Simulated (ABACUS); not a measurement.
# NbRu (C2/m) in ABACUS: reference runs

Aim: a first look at NbRu with PBEsol, on the cell as given and on a disturbed one.

Program: ABACUS 3.10.1. These are calculated values, not measurements. Logs are shortened: lines on timing, memory, paths and dates and some standing lists are left out, and cuts for length are marked.

## Step 1: Starting point

It takes space group C2/m (No. 12, monoclinic). Conventional cell: a = 4.658 Å, b = 3.274 Å, c = 4.237 Å, α = 90.00°, β = 90.20°, γ = 90.00°. Ru (site symmetry 2/m) is surrounded by 4 Nb at 2.68 Å and 4 Ru at 2.85 Å. Around Nb (site symmetry 2/m) lie 4 Ru at 2.68 Å and 4 Nb at 2.85 Å.

The cell comes from a database or a generator and needn't be the stable form of this composition.

## Step 2: Single point, PBEsol

Input file INPUT:

```
INPUT_PARAMETERS
suffix              NbRu
calculation         scf
basis_type          pw
pseudo_dir          ./
symmetry            1
dft_functional      pbesol
ecutwfc             84
pseudo_rcut         7
nspin               1
nbands              19
ks_solver           dav
smearing_method     fd
smearing_sigma      0.00367493
scf_thr             1e-08
scf_nmax            100
mixing_type         broyden
mixing_beta         0.7
cal_force           1
cal_stress          1
kpar                4
```

Input file STRU:

```
ATOMIC_SPECIES
Ru 101.0700 Ru.upf
Nb 92.9064 Nb.upf

LATTICE_CONSTANT
1.8897261246

LATTICE_VECTORS
2.3289332520 -1.6371250000 0.0000000000
2.3289332520 1.6371250000 0.0000000000
-0.0144865691 0.0000000000 4.2370870204

ATOMIC_POSITIONS
Direct

Ru
0.0
1
0.5000000000 0.5000000000 0.5000000000 1 1 1

Nb
0.0
1
0.0000000000 0.0000000000 0.0000000000 1 1 1
```

Input file KPT:

```
K_POINTS
0
Gamma
10 10 6 0 0 0
```

Potentials or basis: PseudoDojo NC SR 0.4.1 PBEsol standard, plane waves.

Run with:

```bash
> OMP_NUM_THREADS=1 mpirun -np 4 abacus > log
```

running log:

```text
ABACUS v3.10.1

               Atomic-orbital Based Ab-initio Computation at UStc

 ------------------------------------------------------------------------------------

 READING GENERAL INFORMATION
                           global_out_dir = OUT.NbRu/
                           global_in_card = INPUT
                               pseudo_dir = ./
                              orbital_dir =
                                    DSIZE = 4
                                    GSIZE = 1

 READING UNITCELL INFORMATION
                                    ntype = 2
                  lattice constant (Bohr) = 1.88973
              lattice constant (Angstrom) = 1

 READING ATOM TYPE 1
                               atom label = Ru
                      L=0, number of zeta = 1
                      L=1, number of zeta = 1
                      L=2, number of zeta = 1
             number of atom for this type = 1

 READING ATOM TYPE 2
                               atom label = Nb
                      L=0, number of zeta = 1
                      L=1, number of zeta = 1
                      L=2, number of zeta = 1
             number of atom for this type = 1

                        TOTAL ATOM NUMBER = 2
DIRECT COORDINATES
    atom                   x                   y                   z     mag                  vx                  vy                  vz
taud_Ru1            0.5000000000        0.5000000000        0.5000000000  0.0000        0.0000000000        0.0000000000        0.0000000000
taud_Nb1            0.0000000000        0.0000000000        0.0000000000  0.0000        0.0000000000        0.0000000000        0.0000000000

                          Volume (Bohr^3) = 218.038
                             Volume (A^3) = 32.3099

 Lattice vectors: (Cartesian coordinate: in unit of a_0)
             +2.32893            -1.63712                  +0
             +2.32893            +1.63712                  +0
           -0.0144866                  +0            +4.23709
 Reciprocal vectors: (Cartesian coordinate: in unit of 2 pi/a_0)
            +0.214691           -0.305413        +0.000734025
            +0.214691           +0.305413        +0.000734025
                   -0                  -0           +0.236011
 The esolver type has been set to : ksdft_pw

                PAO radial cut off (Bohr) = 7

 Read in pseudopotential file is Ru.upf
                     pseudopotential type = NC
          exchange-correlation functional = PBESOL
                 nonlocal core correction = 1
                        valence electrons = 16
                                     lmax = 2
                           number of zeta = 4
                     number of projectors = 6
                           L of projector = 0
[... 5 lines left out ...]
                PAO radial cut off (Bohr) = 7

 Read in pseudopotential file is Nb.upf
[... 192 lines left out ...]
 projector 2 L=0
 projector 3 L=1
 projector 4 L=1
 projector 5 L=2
 projector 6 L=2
      TOTAL NUMBER OF NONLOCAL PROJECTORS = 36

 Init Non-Local PseudoPotential table :
 Init Non-Local-Pseudopotential done.

                                     npwx = 2864

 Make real space PAO into reciprocal space.
       max mesh points in Pseudopotential = 701
     dq(describe PAO in reciprocal space) = 0.01
                                    max q = 1104

 number of pseudo atomic orbitals for Ru is 4
WARNING: norm of atomic wavefunction # 3 of atomic type Ru is 0.99978, renormalized
WARNING: norm of atomic wavefunction # 4 of atomic type Ru is 0.992281, renormalized

 number of pseudo atomic orbitals for Nb is 4
WARNING: norm of atomic wavefunction # 3 of atomic type Nb is 0.997934, renormalized
WARNING: norm of atomic wavefunction # 4 of atomic type Nb is 0.98691, renormalized

 -------------------------------------------
 SELF-CONSISTENT
 -------------------------------------------
                                 init_chg = atomic

 PW ALGORITHM --------------- ION=   1  ELEC=   1--------------------------------
 Notice: Threshold on eigenvalues was too large.
 hsover_error=0.29 > DRHO=0.266638
 Origin diag ethr = 0.01
 New diag ethr = 0.00091944

 Density error is 0.269412136939
                          Error Threshold = 0.000919439791407
----------------------------------------------------------
     Energy           Rydberg                 eV
----------------------------------------------------------
 E_KohnSham     -326.4871592293      -4442.0856893523
 E_Harris       -332.0247131104      -4517.4279751164
 E_Fermi        1.5427743667         20.9905221151
----------------------------------------------------------
[... 75 lines left out ...]
 Density error is 8.21614611014e-09
                          Error Threshold = 7.53395694789e-10
----------------------------------------------------------
     Energy           Rydberg                 eV
----------------------------------------------------------
 E_KohnSham     -326.5580859021      -4443.0506962417
 E_KS(sigma->0) -326.5573989151      -4443.0413493047
 E_Harris       -326.5585640799      -4443.0572021851
 E_band         -11.1126466408       -151.1953141750
 E_one_elec     -59.3391941048       -807.3511545538
 E_Hartree      47.9504032000        652.3987049176
 E_xc           -59.8678043771       -814.5432662780
 E_Ewald        -255.3001166462      -3473.5362864536
 E_entropy(-TS) -0.0013739739        -0.0186938739
 E_descf        0.0000000000         0.0000000000
 E_exx          0.0000000000         0.0000000000
 E_Fermi        1.4707848655         20.0110547032
----------------------------------------------------------

 charge density convergence is achieved
 final etot is -4443.0506962 eV
 EFERMI = 20.011054703 eV

 STATE ENERGY(eV) AND OCCUPATIONS    NSPIN == 1
 1/43 kpoint (Cartesian) = 0.0000 0.0000 0.0000 (2799 pws)
       1       -52.5854     0.00333333
       2       -34.9199     0.00333333
       3       -22.6793     0.00333333
       4       -22.5044     0.00333333
       5       -22.3067     0.00333333
       6       -11.0640     0.00333333
[... 104 lines left out ...]
       6       -11.4814     0.00666667
[... 11 lines left out ...]
      18        23.4568    7.83806e-33
      19        23.7754    1.34038e-35

[... levels at 37 further k points ...]

------------------------------------------------------------------------------------------
 TOTAL-FORCE (eV/Angstrom)
------------------------------------------------------------------------------------------
                       Ru1         0.0000000000         0.0000000000         0.0000000000
                       Nb1         0.0000000000         0.0000000000         0.0000000000
------------------------------------------------------------------------------------------

----------------------------------------------------------------
 TOTAL-STRESS (KBAR)
----------------------------------------------------------------
      -103.3697455688         0.0000000000         2.1776253875
        -0.0000000000       -96.1660316824        -0.0000000000
         2.1776253875         0.0000000000      -100.9703359032
----------------------------------------------------------------
 TOTAL-PRESSURE: -100.168704 KBAR

 --------------------------------------------
 !FINAL_ETOT_IS -4443.0506962416811803 eV
 --------------------------------------------
```

It took 26 s on 4 MPI ranks of AMD EPYC 7R43 (Zen 3), shared host; peak memory 0.44 GiB.

Results:

| Property | Result |
| --- | --- |
| Free energy | -4443.0507 eV |
| Pressure | -10.0 GPa |
| Band gap on the k mesh | none (metal or under the smearing width) |

Stress tensor (GPa, compression positive):
```
-10.34   0.00   0.22
  0.00  -9.62   0.00
  0.22   0.00 -10.10
```

## Step 3: Single point, PBEsol (atoms moved at random, drawn with an rms of 0.05 Å)

INPUT is that of step 2.

Changes to STRU since step 2:

```diff
@@ -18,3 +18,3 @@
 1
-0.5000000000 0.5000000000 0.5000000000 1 1 1
+0.5074790000 0.5111380000 0.5078130000 1 1 1
 
@@ -23,2 +23,2 @@
 1
-0.0000000000 0.0000000000 0.0000000000 1 1 1
+0.0055600000 -0.0061450000 0.0110220000 1 1 1
```

KPT is that of step 2.

Potentials or basis: PseudoDojo NC SR 0.4.1 PBEsol standard, plane waves.

Run with:

```bash
> OMP_NUM_THREADS=1 mpirun -np 4 abacus > log
```

Wall time 42 s (4 MPI ranks of AMD EPYC 7R43 (Zen 3), shared host); peak memory 0.6 GiB.

It converged, with:

```yaml
Free_energy: -4443.0460 eV
Pressure: -9.9 GPa
Largest_force: 0.192 eV/Å
Band_gap_on_the_k_mesh: none (metal or under the smearing width)
```

Forces on the atoms (eV/Å):
```
Ru  -0.128 -0.085  0.115
Nb   0.128  0.085 -0.115
```

Stress tensor (GPa, compression positive):
```
-10.23  -0.02   0.18
 -0.02  -9.59  -0.03
  0.18  -0.03  -9.97
```

Levels at points of the mesh, in eV from the Fermi level:
| k point | band 13 | band 14 | band 15 | band 16 | band 17 | band 18 |
| --- | --- | --- | --- | --- | --- | --- |
| (0.00, 0.00, 0.00) | -1.59 | -0.60 | -0.22 | 0.72 | 2.56 | 2.80 |
| (0.50, 0.00, 0.00) | -2.06 | -1.49 | -0.65 | 0.16 | 2.29 | 3.45 |
| (0.00, 0.50, 0.00) | -2.03 | -1.50 | -0.65 | 0.15 | 2.28 | 3.44 |
| (0.50, 0.50, 0.00) | 0.98 | 1.22 | 1.60 | 2.52 | 3.57 | 4.40 |
| (0.00, 0.00, 0.50) | -1.49 | -0.88 | -0.67 | -0.36 | -0.19 | 1.91 |
| (0.50, 0.00, 0.50) | -0.15 | 0.55 | 1.13 | 1.85 | 2.22 | 3.04 |
| (0.00, 0.50, 0.50) | -0.15 | 0.55 | 1.12 | 1.85 | 2.23 | 3.04 |
| (0.50, 0.50, 0.50) | -1.93 | -1.05 | -0.02 | 1.27 | 1.58 | 5.37 |
